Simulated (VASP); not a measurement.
# MoSe2 (R3m) in VASP: notebook, part 2 of 2

VASP 6.6.1.

## Step 3: Relaxation of cell and atoms, PBE

This run uses another cell than the first one, of 23.06 Å³/atom, 1.140 times its volume.

The input, INCAR:

```
SYSTEM = MoSe2
PREC = Accurate
ENCUT = 520
EDIFF = 1E-7
ISMEAR = 0
SIGMA = 0.1
LREAL = .FALSE.
LASPH = .TRUE.
NELM = 120
ALGO = Normal
ISIF = 3
LWAVE = .FALSE.
LCHARG = .FALSE.
GGA = PE
IBRION = 2
NSW = 60
EDIFFG = -0.005
POTIM = 0.3
```

The input, KPOINTS:

```
regular mesh
0
G
  9 9 9
  0 0 0
```

The input, POSCAR:

```
MoSe2                                   
1.0
    1.6618479020      0.9594683301      7.2308278305
   -1.6618479020      0.9594683301      7.2308278305
   -0.0000000000     -1.9189366715      7.2308278307
  Mo              Se            
     1     2
Direct
     0.6668148947300889    0.6668148947300889    0.6668148947301750
     0.2564961312085098    0.2564961312085098    0.2564961312080787
     0.4104556440613971    0.4104556440613971    0.4104556440617418
```

Potentials or basis: VASP PAW PBE potentials, release 64 (Mo_sv, Se).

The run is started by

```console
$ cat potpaw_PBE.64/Mo_sv/POTCAR potpaw_PBE.64/Se/POTCAR > POTCAR
$ mpirun -np 1 vasp_std > vasp.out
```

OUTCAR:

```text
SYSTEM = MoSe2
   PREC = Accurate
   ENCUT = 520
   EDIFF = 1E-7
   ISMEAR = 0
   LREAL = .FALSE.
   LASPH = .TRUE.
   NELM = 120
   ISIF = 3
   GGA = PE
   IBRION = 2
   NSW = 60
   EDIFFG = -0.005
   POTIM = 0.3

 ion  position               nearest neighbor table
   1  0.667  0.667  0.667-   3 2.54   3 2.54   3 2.54   2 2.54   2 2.54   2 2.54
   2  0.256  0.256  0.256-   1 2.54   1 2.54   1 2.54
   3  0.410  0.410  0.410-   1 2.54   1 2.54   1 2.54

  LATTYP: Found a trigonal (rhomboedric) cell.
 ALAT       =     7.4811221779
 COS(alpha) =     0.9013086597

  Lattice vectors:

 A1 = (   1.6618479020,   0.9594683301,   7.2308278305)
 A2 = (  -1.6618479020,   0.9594683301,   7.2308278305)
 A3 = (   0.0000000000,  -1.9189366715,   7.2308278307)

Analysis of symmetry for initial positions (statically):
=====================================================================
 Subroutine PRICEL returns:
 Original cell was already a primitive cell.

 Routine SETGRP: Setting up the symmetry group for a
 trigonal (rhombohedral) supercell.

 Subroutine GETGRP returns: Found  6 space group operations
[... 178 lines left out ...]
  in kB       -0.2325764     -0.2325764      1.1881871      0.0000000     -0.0000000      0.0000000
  external PRESSURE =       0.2410114 kB  Pullay stress =       0.0000000 kB
[... 92 lines left out ...]
  FREE ENERGIE OF THE ION-ELECTRON SYSTEM (eV)
  ---------------------------------------------------
  free  energy   TOTEN  =       -19.9893339277 eV

  energy  without entropy=      -19.9893339277  energy(sigma->0) =      -19.98933393

[... ionic steps 4 to 18 ...]

--------------------------------------- Ionic step       19  -------------------------------------------

 number of electron      26.0000001 magnetization

------------------------ aborting loop because EDIFF is reached ----------------------------------------
[... 69 lines left out ...]
--------------------------------------- Ionic step       21  -------------------------------------------

 number of electron      26.0000001 magnetization

 Free energy of the ion-electron system (eV)
  ---------------------------------------------------
  ext. energy  EPLUGINS =         0.00000000
  ---------------------------------------------------
  free energy    TOTEN  =       -19.99091559 eV

  energy without entropy =      -19.99091559  energy(sigma->0) =      -19.99091559

 E-fermi :   4.6815     XC(G=0):  -9.5292

 val. band max:        4.2632107240   @ k =  -0.2222   0.4444   0.1111
 cond. band min:       5.7067017835   @ k =  -0.2222   0.4444   0.1111
 fundamental gap:      1.4434910594
 Fermi energy:         4.6814537222

 k-point     1 :       0.0000    0.0000    0.0000
  band No.  band energies     occupation
      1     -56.5809      2.00000
      2     -30.7222      2.00000
      3     -30.5640      2.00000
      4     -30.5640      2.00000
      5      -9.8998      2.00000
      6      -8.8594      2.00000
[... 457 lines left out ...]
      4     -30.6174      2.00000
      5      -8.2300      2.00000
      6      -8.0147      2.00000
[... 9 lines left out ...]
     16       7.6063      0.00000
     17       8.2708      0.00000

 [... further k-points ...]
[... 5 lines left out ...]
  --------------------------------------------------------------------------------------
  -------------------------------------------------------------------------------------
  Total       -0.0020709     -0.0020709      0.0120817      0.0000000     -0.0000000      0.0000000
  in kB       -0.0461639     -0.0461639      0.2693211      0.0000000     -0.0000000      0.0000000
  external PRESSURE =       0.0589977 kB  Pullay stress =       0.0000000 kB
[... 18 lines left out ...]
  FREE ENERGIE OF THE ION-ELECTRON SYSTEM (eV)
  ---------------------------------------------------
  free  energy   TOTEN  =       -19.9909155933 eV

  energy  without entropy=      -19.9909155932  energy(sigma->0) =      -19.99091559

 reached required accuracy - stopping structural energy minimisation
```

OSZICAR:

```text
N       E                     dE             d eps       ncg     rms          rms(c)
DAV:   1     0.174669591848E+03    0.17467E+03   -0.14846E+04  3370   0.139E+03
DAV:   2    -0.147910804194E+02   -0.18946E+03   -0.18689E+03  3963   0.325E+02
DAV:   3    -0.209618424382E+02   -0.61708E+01   -0.61342E+01  3415   0.557E+01
DAV:   4    -0.210312427153E+02   -0.69400E-01   -0.69243E-01  3661   0.580E+00
[... 181 lines left out ...]
DAV:   1    -0.199909330225E+02   -0.20708E-04   -0.76093E-04  2890   0.242E-01    0.250E-02
DAV:   2    -0.199909228289E+02    0.10194E-04   -0.16316E-04  3363   0.775E-02    0.174E-02
DAV:   3    -0.199909169037E+02    0.59252E-05   -0.31787E-05  2979   0.327E-02    0.576E-03
DAV:   4    -0.199909156043E+02    0.12994E-05   -0.65138E-06  3223   0.155E-02    0.233E-03
DAV:   5    -0.199909155933E+02    0.11028E-07   -0.23118E-07  2526   0.341E-03
  21 F= -.19990916E+02 E0= -.19990916E+02  d E =-.337246E-05
```

CONTCAR:

```text
MoSe2
   1.00000000000000
     1.6612982676365211    0.9591509984032410    7.5176811007297859
    -1.6612982676365211    0.9591509984032410    7.5176811007297859
    -0.0000000000000002   -1.9183020085526687    7.5176811009972315
  Mo              Se
     1     2
Direct
     0.6668167870996059    0.6668167870996059    0.6668167870996912
     0.2594194650494512    0.2594194650494512    0.2594194650490480
     0.4075304178509386    0.4075304178509386    0.4075304178512568

  0.00000000E+00  0.00000000E+00  0.00000000E+00
  0.00000000E+00  0.00000000E+00  0.00000000E+00
  0.00000000E+00  0.00000000E+00  0.00000000E+00
```

It took 39 min on 1 thread of Intel Xeon 6975P-C (Granite Rapids), shared host; peak memory 0.51 GiB.

What came out:

```yaml
Free_energy: -19.9909 eV
Relaxed_volume: 23.96 Å³/atom
Relaxed_cell: a = 7.759 Å, b = 7.759 Å, c = 7.759 Å, α = 24.73°, β = 24.73°, γ = 24.73°
Space_group_after_relaxing_to_0.05_Å: R3m (No. 160)
Energy_gained_by_relaxing: 0.5 meV/atom
Ionic_steps: 21
Pressure_after_relaxing: 0.0 GPa
Largest_force_after_relaxing: 0.004 eV/Å
Band_gap_on_the_k_mesh: 1.44 eV, direct
```

Forces in eV/Å, atoms in the order of the input:
```
Mo   0.000  0.000 -0.004
Se   0.000  0.000  0.002
Se   0.000  0.000  0.001
```

Step by step:
| step | energy change (eV) | largest force (eV/Å) | pressure (GPa) | volume (Å³) |
| --- | --- | --- | --- | --- |
| 1 | 0.0000 | 0.0080 | 0.02 | 69.18 |
| 2 | 0.0000 | 0.0153 | 0.00 | 69.20 |
| 3 | 0.0000 | 0.0357 | -0.06 | 69.25 |
| 4 | -0.0001 | 0.0349 | -0.05 | 69.25 |
| 5 | -0.0001 | 0.0327 | -0.02 | 69.26 |
| 6 | -0.0001 | 0.0286 | 0.04 | 69.27 |
| 7 | -0.0001 | 0.0199 | 0.16 | 69.29 |
| 8 | -0.0002 | 0.0195 | 0.16 | 69.31 |
| 9 | -0.0002 | 0.0184 | 0.16 | 69.38 |
| 10 | -0.0003 | 0.0162 | 0.17 | 69.51 |
| 11 | -0.0006 | 0.0130 | 0.18 | 69.76 |
| 12 | -0.0009 | 0.0064 | 0.21 | 70.27 |
| 13 | -0.0013 | 0.0307 | 0.31 | 71.30 |
| 14 | -0.0016 | 0.0298 | -0.07 | 71.78 |
| 15 | -0.0016 | 0.0254 | -0.03 | 71.73 |
| 16 | -0.0016 | 0.0149 | -0.03 | 71.81 |
| 17 | -0.0016 | 0.0088 | -0.03 | 71.88 |
| 18 | -0.0016 | 0.0034 | 0.02 | 71.86 |
| 19 | -0.0016 | 0.0031 | 0.01 | 71.87 |
| 20 | -0.0016 | 0.0027 | 0.02 | 71.87 |
| 21 | -0.0016 | 0.0036 | 0.01 | 71.87 |

Final structure:
```cif
data_structure
_symmetry_space_group_name_H-M 'P 1'
_symmetry_Int_Tables_number 1
_cell_length_a 7.7586
_cell_length_b 7.7586
_cell_length_c 7.7586
_cell_angle_alpha 24.728
_cell_angle_beta 24.728
_cell_angle_gamma 24.728
_cell_volume 71.87
loop_
_atom_site_label
_atom_site_type_symbol
_atom_site_fract_x
_atom_site_fract_y
_atom_site_fract_z
_atom_site_occupancy
Mo1 Mo 0.66682 0.66682 0.66682 1
Se1 Se 0.25942 0.25942 0.25942 1
Se2 Se 0.40753 0.40753 0.40753 1
```

Caveat: an odd mesh through Γ misses points on the zone boundary, where band edges often lie.
